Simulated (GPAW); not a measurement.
Input of a GPAW 26.7.0 run:

File run.py:

```python
from ase.eos import EquationOfState
from ase.io import Trajectory, read
from ase.units import GPa
from gpaw import GPAW, PW

atoms = read('MoS2.xyz')

traj = Trajectory('eos.traj', 'w')
volumes, energies = [], []
for x in [0.94, 0.96, 0.98, 1.0, 1.02, 1.04, 1.06]:
    a = atoms.copy()
    a.set_cell(atoms.cell * x**(1 / 3), scale_atoms=True)
    calc = GPAW(mode=PW(600),
                xc={'name': 'vdW-DF', 'backend': 'libvdwxc'},
                kpts={'size': (6, 6, 2), 'gamma': True},
                occupations={'name': 'fermi-dirac', 'width': 0.05},
                nbands=46,
                convergence={'density': 1e-05, 'energy': 1e-05},
                maxiter=150,
                txt=f'eos-{x:.2f}.txt')
    a.calc = calc
    energies.append(a.get_potential_energy(force_consistent=True))
    volumes.append(a.get_volume())
    calc.write(f'eos-{x:.2f}.gpw')
    traj.write(a)
    print(f'{x:.2f} {volumes[-1]:10.4f} A^3 {energies[-1]:14.6f} eV', flush=True)

v0, e0, B = EquationOfState(volumes, energies, eos='birchmurnaghan').fit()
print(f'V0 = {v0:.4f} A^3, E0 = {e0:.6f} eV, B0 = {B / GPa:.2f} GPa')
```

MoS2.xyz

```xyz
6
Lattice="3.1690000000 0.0000000000 0.0000000000 -1.5845000000 2.7444345046 0.0000000000 0.0000000000 0.0000000000 12.3240000000" Properties=species:S:1:pos:R:3 pbc="T T T"
Mo     1.5845000002      0.9148115014      9.2430000000
Mo    -0.0000000002      1.8296230032      3.0810000000
S      1.5845000002      0.9148115014      4.6461480000
S     -0.0000000002      1.8296230032     10.8081480000
S      1.5845000002      0.9148115014      1.5158520000
S     -0.0000000002      1.8296230032      7.6778520000
```

Potentials or basis: GPAW PAW data sets (gpaw-data 1.2.1), pw.

The run is started by

```console
$ OMP_NUM_THREADS=1 python run.py
```

Problem. What does it give for the equilibrium volume?

Solution. 18.98 Å³/atom (rough: see the caveat).

Problem. Predict the bulk modulus at fixed shape and positions.

Solution. 126 GPa (rough).

Energy against volume, from the lowest point:
```tsv
volume (Å³/atom)	energy (meV/atom)
16.792	123.25
17.149	82.95
17.507	51.65
17.864	28.50
18.221	12.63
18.578	3.37
18.936	0.00
```

Caveat: the k mesh is coarse (spacing up to 0.38 Å⁻¹), so the values aren't converged; the minimum lies near or beyond the end of the volumes run; the cell was scaled at fixed shape and fractional positions, which overstates the stiffness of a crystal with free parameters, most of all of layers and chains; the PAW data sets were made with another functional, which shifts forces and pressure a little.

Cost: the vdW-DF equation of state behind this (6 atoms in its input) took 2.9 min (wall time) on one thread of Intel Xeon 6975P-C (Granite Rapids). The host was shared, so the time is rough.
